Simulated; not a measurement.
# RbAu: checking dH/dP = V

Level of theory: DFT LDA, scalar-relativistic, plane waves, PAW. (420 eV cutoff, 12×12×12 k-mesh, Gaussian smearing of 0.10 eV, no spin polarisation)

Reference structure (relaxed):

```yaml
crystal:
  lattice:
    - [3.90238, 0.00000, 0.00000]
    - [0.00000, 3.90238, 0.00000]
    - [0.00000, 0.00000, 3.90238]
  atoms:
    - { symbol: Rb, position: [0.50000, 0.50000, 0.50000] }
    - { symbol: Au, position: [0.00000, 0.00000, 0.00000] }
```

Cell and atoms were relaxed at each target pressure within the start's symmetry (Pm-3m), at zero temperature; other phases can be more stable under pressure. H = E + PV with P the target; E is the free energy at the smearing used, whose derivative the pressure is, per atom and counted from zero pressure. The mesh named is that at zero pressure; some other pressures ran on another.

Spin–orbit coupling is left out, which can shift energies with elements as heavy as these.

```
P (GPa) V (Å³/atom) E − E0 (meV) H − H0 (meV)
      0       29.714           0.0           0.0
      1       28.519           3.6         181.6
      4       26.168          38.6         691.9
     12       22.800         196.2        1903.9
     25       20.062         500.2        3630.7
     50       17.368        1106.9        6527.0
     90       15.130        2053.6       10552.8
```

Task: Thermodynamics gives dH/dP = V along a relaxed path. Integrate V over P by the trapezoid rule and compare with the computed enthalpies.

Result: With 1 eV/Å³ = 160.22 GPa, each step adds the mean volume times ΔP / 160.22:
| P (GPa) | ∫V dP (meV) | H − H0 (meV) | difference (meV) |
| --- | --- | --- | --- |
| 1 | 181.7 | 181.6 | 0.1 |
| 4 | 693.7 | 691.9 | 1.8 |
| 12 | 1916.3 | 1903.9 | 12.4 |
| 25 | 3655.2 | 3630.7 | 24.5 |
| 50 | 6575.5 | 6527.0 | 48.4 |
| 90 | 10632.2 | 10552.8 | 79.4 |

V(P) curves upward, so the trapezoid rule runs high; integrating a smooth curve through the same points (P as a polynomial of degree 4 in ln V) puts that excess at about 77.1 meV at 90 GPa, against the 79.4 meV found. What is left comes from the shape of V(P) between points this far apart, and from the mesh, the smearing and the stress tolerance.

Task: At 90 GPa, how much of the enthalpy change is stored energy and how much is the PV term?

Result: E rises by 2054 meV/atom and PV is 90 × 15.130 / 160.22 = 8499 meV/atom, so PV makes 81 % of ΔH. So between rival structures at high pressure a small difference in volume can outweigh the difference in energy: 1 % of this volume is worth 85.0 meV/atom at this pressure.

Task: What bulk modulus do the lowest pressures give?

Result: From the pressures that the runs reached, -0.97 GPa (31.175 Å³) and 1.02 GPa (28.519 Å³), B = −ΔP/Δln V = 1.99 / 0.0891 = 22 GPa, a mean over that range.

Cost: 8 of the runs behind this (inputs of 2 atoms) needed 11 to 13 s of wall time each (median 12 s), on one thread of Arm Neoverse V1 or virtual AMD Turin (Zen 5). Among them: LDA cell relaxation, 11 s. Launch command: `dft run input.yaml --threads 1 --pin off --max-ram 2560MiB --backend cpu --events-out ev --progress --plain --runs-dir out`. The hosts were shared with other jobs. The program was a development build.
